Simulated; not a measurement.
A run of the program is set up as follows.

Contents of input.yaml:

```yaml
crystal:
  lattice:
    - [1.654122, -2.341613, 0.0]
    - [1.654122, 2.341613, 0.0]
    - [0.0, 0.0, 4.162423]
  atoms:
    - { symbol: Ta, position: [0.5, 0.5, 0.5] }
    - { symbol: Ru, position: [0.0, 0.0, 0.0] }
hamiltonian:
  xc: pbesol
  pseudopotentials: { kind: paw_fr }
magnetization:
  noncollinear: true
  spin_orbit: true
kpoints:
  mp_grid: { grid: [10, 10, 7] }
  band_path:
    path:
      - [[0.0, 0.0, 0.0], [0.374751232, 0.374751232, 0.0], [0.0, 0.5, 0.0], [0.0, 0.5, 0.5], [0.374751232, 0.374751232, 0.5], [0.0, 0.0, 0.5], [0.0, 0.0, 0.0], [-0.5, 0.5, 0.0], [-0.374751232, 0.625248768, 0.0], [-0.374751232, 0.625248768, 0.5], [-0.5, 0.5, 0.5], [-0.5, 0.5, 0.0]]
      - [[0.0, 0.0, 0.5], [-0.5, 0.5, 0.5]]
    npoints: 14
scf:
  occupations: { method: fermi_dirac, width: 0.05 }
  n_extra_bands: 6
output:
  forces: true
  stress: true
  eigenvalues: true
  fatbands: false
```

Potentials or basis: built-in PAW.

Command:

```console
$ dft run input.yaml --threads 2 --pin off --max-ram 5632MiB --backend cpu --events-out ev --progress --plain --runs-dir out
```

(1) What does it give for the pressure?

(2) Estimate the band gap on the k mesh.

Results:

(1) -8.7 GPa.

(2) none (metal or under the smearing width).

Caveat: the PAW data sets come from PBE, with cores solved anew for the run's functional, which leaves a small shift of forces and pressure.

Timing: the PBEsol band structure with spin-orbit coupling behind this (2 atoms in its input) took 34 s (wall time) on 2 threads of Arm Neoverse V1, with a peak memory of 0.58 GiB. The host was shared with other jobs. The program was a development build.
